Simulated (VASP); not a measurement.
NaYbSe2:

```xyz
4
Lattice="2.0284 1.1711 6.9240 -2.0284 1.1711 6.9240 0.0000 -2.3422 6.9240" Properties=species:S:1:pos:R:3 pbc="T T T"
Yb    0.0000    0.0000   10.3860
Se    0.0000    0.0000   15.7373
Se    0.0000    0.0000    5.0347
Na    0.0000    0.0000    0.0000
```

Base run:

| Property | Result |
| --- | --- |
| Program | VASP 6.6.1 |
| Functional | PBE |
| Potentials or basis | VASP PAW PBE potentials, release 64 (Yb, Se, Na_pv) |
| Cutoff | 520 eV |
| k mesh | 8 × 8 × 8 |
| Occupations | gaussian, width 0.011 eV |
| Spin | collinear spin, ferromagnetic start |
| Starting moments | [1.0, 0.0, 0.0, 0.0] μB |

Its results: band gap on the k mesh none (metal or under the smearing width); pressure 2.2 GPa; net moment 0.64 μB per cell; site moments Yb +0.44; Se +0.06; Na +0.00 μB; largest force 0.252 eV/Å.

Question: The run is repeated on the same cell with these changes: occupations from gaussian, width 0.011 eV to gaussian, width 0.026 eV; further incar settings from ALGO = Normal; EDIFF = 1e-07; NBANDS = 34 to ALGO = Normal; EDIFF = 1e-06; NBANDS = 34. What comes out?

Answer: Band gap on the k mesh none (metal or under the smearing width); pressure 1.7 GPa; net moment 0.63 μB per cell; site moments Yb +0.43; Se +0.06; Na +0.00 μB; largest force 0.253 eV/Å.

Caveats: spin-orbit coupling is left out, which moves the levels of the heavy elements; without U or exact exchange the f levels are misplaced, which can close gaps and shift moments and volumes.

Run times: of two timed runs behind this (PBE single point; inputs of 4 atoms), the shorter needed 31 min of wall time and the longer 50 min, on one MPI rank of Intel Xeon 6975P-C (Granite Rapids) or Intel Xeon Platinum 8488C (Sapphire Rapids). Launch command: `mpirun -np 1 vasp_std > vasp.out`. The hosts were shared, so the times are rough.
